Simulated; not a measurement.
# Calculated Cl-37 NMR of the central transition for K2TiCl6

Cell: an entry of the Crystallography Open Database (COD), whose atoms a relaxation with PBE at fixed cell left in place.

Space group Fm-3m (No. 225); a = 9.7920 Å.

| site | Wyckoff | site symmetry | x | y | z |
| --- | --- | --- | --- | --- | --- |
| K | 8c | -43m | 0.2500 | 0.2500 | 0.2500 |
| Ti | 4a | m-3m | 0.0000 | 0.0000 | 0.0000 |
| Cl | 24e | 4m.m | 0.2400 | 0.5000 | 0.5000 |

One atom of each set is listed; the run and its k-mesh use a cell of 9 atoms with edges of 6.92, 6.92, 6.92 Å.

Method: Kohn–Sham DFT, PBE, plane waves and PAW, scalar-relativistic, 420 eV cutoff, Γ-centred 5×5×5 k-points, Fermi–Dirac smearing 0.02 eV.

Cl-37 has I = 3/2 and Q = -63.93 mb (Pyykkö 2018); at 14.1 T its Larmor frequency is ν₀ = 49.0 MHz. Only the quadrupole interaction is simulated: positions count from each site's isotropic chemical shift, and shift anisotropy, dipolar and J coupling are left out.

Task: What does the Cl-37 spectrum (static powder) show for each site?

Result: 

```csv
site,first shell,C_Q (MHz),η,P_Q (MHz),δ_QIS (ppm),breadth (kHz)
Cl,1 Ti at 2.35 Å,-11.0,0.00,11.0,-1257,321
```

δ_QIS = −(ν_Q²/30ν₀²)[I(I+1) − 3/4](1 + η²/3) × 10⁶ ppm with ν_Q = 3|C_Q|/[2I(2I−1)]; it falls as 1/B₀² in ppm, and the breadth as 1/B₀ in kHz.

An axis of threefold or higher order runs through Cl, so V_zz lies along it and η is zero.

Time and hardware: the run behind this (9 atoms in its input) needed 11 s of wall time on one thread of Arm Neoverse V2. The command was `dft run input.yaml --threads 1 --pin off --max-ram 2560MiB --backend cpu --events-out ev --progress --plain --runs-dir out`. The host was shared, so the time is rough. The program was a development build.
